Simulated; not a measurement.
**CsSnBr3: what changed settings do**

The reference input for the program (plane-wave DFT with PAW):

```yaml
crystal:
  lattice:
    - [5.83900561, 0.0, 0.0]
    - [0.0, 5.83900561, 0.0]
    - [0.0, 0.0, 5.83900561]
  atoms:
    - { symbol: Cs, position: [0.0, 0.0, 0.0] }
    - { symbol: Sn, position: [0.5, 0.5, 0.5] }
    - { symbol: Br, position: [0.5, 0.0, 0.5] }
    - { symbol: Br, position: [0.5, 0.5, 0.0] }
    - { symbol: Br, position: [0.0, 0.5, 0.5] }
basis:
  ecutwfc: 420
kpoints:
  mp_grid: { grid: [4, 4, 4] }
hamiltonian:
  xc: pbe
scf:
  occupations: { method: gaussian, width: 0.1 }
output:
  forces: true
  stress: true
  eigenvalues: true
```

Command:

```bash
dft run input.yaml --threads 1 --pin off --max-ram 1331MiB --backend cpu --events-out ev --progress --plain --runs-dir out
```

The run converges in 6 SCF iterations on 10 irreducible k-points: pressure 0.77 GPa, gap on the sampled k-points 0.50 eV.

These settings were drawn at random to show what each does; none of the numbers is a converged property of the crystal. Each trial's input is given as a difference from the reference's; energies are extrapolated to zero smearing where there is one, and pressure is positive in compression. Charged cells sit in a uniform background, and their pressures hang on that convention.

Trial 1:

```diff
 basis:
-  ecutwfc: 420
+  ecutwfc: high
 scf:
-  occupations: { method: gaussian, width: 0.1 }
+  occupations: { method: fixed }
+  lower_state_search: "off"
+  mixing: { algorithm: anderson, preconditioner: none }
+  initial_density: { chi_scale: 0, normalization: atom }
+  max_iter: 78
```

The program refuses the input:

```text
Error: YAML parse error: error: line 13 column 12: expected `<number> [<unit>]`, got `high`
```

Next try, with these keys changed back:

```diff
 basis:
-  ecutwfc: high
+  ecutwfc: 420
```

The run converges in 7 SCF iterations on 10 irreducible k-points: the reference's energy to 0.01 meV per atom, pressure 0.77 GPa, gap on the sampled k-points 0.50 eV.

Trial 2:

```diff
 kpoints:
-  mp_grid: { grid: [4, 4, 4] }
+  mp_grid: { grid: [1, 1, 1] }
 hamiltonian:
-  xc: pbe
+  xc: pbesol
 scf:
-  occupations: { method: gaussian, width: 0.1 }
+  occupations: { method: cold, width: 0.1 }
+  algorithm: density_mixing
+  max_iter: 89
```

The run converges in 7 SCF iterations on 1 irreducible k-point: pressure -2.20 GPa, gap on the sampled k-points 4.93 eV.

Trial 3:

```diff
 basis:
+  ecutrho_ratio: 8
 kpoints:
-  mp_grid: { grid: [4, 4, 4] }
+  mp_grid: { grid: [5, 1, 2] }
 scf:
-  occupations: { method: gaussian, width: 0.1 }
+  occupations: { method: fixed, width: 0.1 }
+  convergence: { dr2_threshold: "1e-13 eV" }
+  max_iter: 95
```

The run converges in 12 SCF iterations on 6 irreducible k-points: energy 238 meV per atom below the reference, pressure -0.29 GPa, gap on the sampled k-points 2.22 eV. It warns that the smearing width isn't read; that the mesh lowers the symmetry.

Trial 4:

```diff
 kpoints:
-  mp_grid: { grid: [4, 4, 4] }
+  mp_grid: { kspacing: 0.75 }
 scf:
+  eigensolver: { kind: davidson }
+  convergence: { dr2_threshold: "1e-3 eV" }
+  max_iter: 86
```

The run converges in 6 SCF iterations on 4 irreducible k-points: energy 154 meV per atom above the reference, pressure 2.22 GPa, gap on the sampled k-points 0.44 eV. It warns that the SCF threshold is loose for the forces; that the SCF threshold is loose for the stress.

Trial 5:

```diff
 basis:
-  ecutwfc: 420
+  ecutwfc: 320
 hamiltonian:
+  dispersion: d3bjatm
 scf:
+  mixing: { beta: 0.036 }
+  max_iter: 72
```

The run converges in 10 SCF iterations on 10 irreducible k-points: pressure -0.01 GPa, gap on the sampled k-points 0.50 eV. It warns that the cutoff lies under the recommended one, 420 eV for these potentials.

Trial 6:

```diff
 basis:
+  ecutrho_ratio: 6
```

The run converges in 6 SCF iterations on 10 irreducible k-points: the reference's energy to 0.01 meV per atom, pressure 0.77 GPa, gap on the sampled k-points 0.50 eV.

Trial 7:

```diff
 hamiltonian:
-  xc: pbe
+  xc: lda
```

The run converges in 7 SCF iterations on 10 irreducible k-points: pressure -1.74 GPa, gap on the sampled k-points 0.43 eV.

Trial 8:

```diff
 basis:
-  ecutwfc: 420
+  ecutwfc: 360
 kpoints:
-  mp_grid: { grid: [4, 4, 4] }
+  mp_grid: { grid: [1, 1, 1] }
 scf:
+  mixing:
+    algorithm: anderson
+    preconditioner: none
+    globalisation: backtrack
+  max_iter: 86
```

The run converges in 7 SCF iterations on 1 irreducible k-point: energy 612 meV per atom below the reference, pressure -0.95 GPa, gap on the sampled k-points 4.99 eV. It warns that the cutoff lies under the recommended one, 420 eV for these potentials.

Trial 9 (volume scaled):

```diff
 crystal:
   lattice:
-    - [5.83900561, 0.0, 0.0]
-    - [0.0, 5.83900561, 0.0]
-    - [0.0, 0.0, 5.83900561]
+    - [5.7879558736, 0.0, 0.0]
+    - [0.0, 5.7879558736, 0.0]
+    - [0.0, 0.0, 5.7879558736]
 basis:
+  precision: f64
 kpoints:
-  mp_grid: { grid: [4, 4, 4] }
+  mp_grid: { grid: [1, 1, 1] }
 scf:
-  occupations: { method: gaussian, width: 0.1 }
+  occupations: { method: tetrahedron }
+relax:
+  adjacent_minimum: "off"
+  f_tol: 0.03
+  max_steps: 10
```

The relaxation ends after 1 step and 7 SCF iterations, 0.00 meV per atom in free energy under its start, at 38.78 Å³/atom: energy 617 meV per atom below the reference, pressure -0.30 GPa, gap on the sampled k-points 5.04 eV. It warns that the SCF threshold is loose for the stress; that the tetrahedra were set aside for another filling of the bands.

Trial 10:

```diff
 kpoints:
-  mp_grid: { grid: [4, 4, 4] }
+  mp_grid: { grid: [1, 1, 1], shift: [0.5, 0.5, 0] }
+magnetization:
+  spin_polarized: true
+  initial_magnetization: 6.0
+  spin_locking: { lock_magnetization: hard }
```

The run converges in 17 SCF iterations on 1 irreducible k-point: energy 2.84 eV per atom above the reference, pressure 6.51 GPa, cell moment 6.00 μB. It warns that the SCF threshold is loose for the stress.

Trial 11:

```diff
 basis:
-  ecutwfc: 420
+  ecutwfc: 60
+  ecutrho_ratio: 8
 scf:
+  max_iter: 97
+relax:
+  adjacent_minimum: "off"
+  f_tol: 0.006
+  max_steps: 10
+  cell: { p_target: 60 }
```

It warns that the cutoff lies under the recommended one, 420 eV for these potentials. The SCF settles after 13 iterations, but the program refuses the result:

```text
Error: refused after 13 iterations: one_centre_occupation = 2.29e0 (threshold 2.00e0); read on the Sn atom at site 1 (counted from 0), in its partial waves of l = 1. The loop had accepted its state. The figure is how many electrons the atom's PAW partial-wave expansion lays in one spin orbital inside its sphere …
```

Trial 12:

```diff
+total_charge: -0.5
 basis:
-  ecutwfc: 420
+  ecutwfc: "12 Ha"
 kpoints:
-  mp_grid: { grid: [4, 4, 4] }
+  mp_grid: { grid: [1, 1, 1], shift: [0.5, 0.5, 0.5] }
 hamiltonian:
+  dispersion: d3bjatm
```

The run converges in 11 SCF iterations on 1 irreducible k-point: pressure 10.22 GPa (with the neutralising background of the charged cell), no gap. It warns that the cutoff lies under the recommended one, 420 eV for these potentials.

Time and hardware: 13 of the runs behind this (inputs of 5 atoms; 1 unconverged or failed) lasted 4 to 13 s of wall time each (median 9.4 s), on one thread (processor not recorded). For example: PBE relaxation, 4.9 s; PBEsol single point, 5.5 s; PBE+D3(BJ)+ATM single point (2 runs), 7.3 to 9.4 s each; LDA single point, 9.6 s; PBE single point (7 runs), 4 to 13 s each. The times give a sense of scale, and aren't a controlled comparison. The program was a development build.
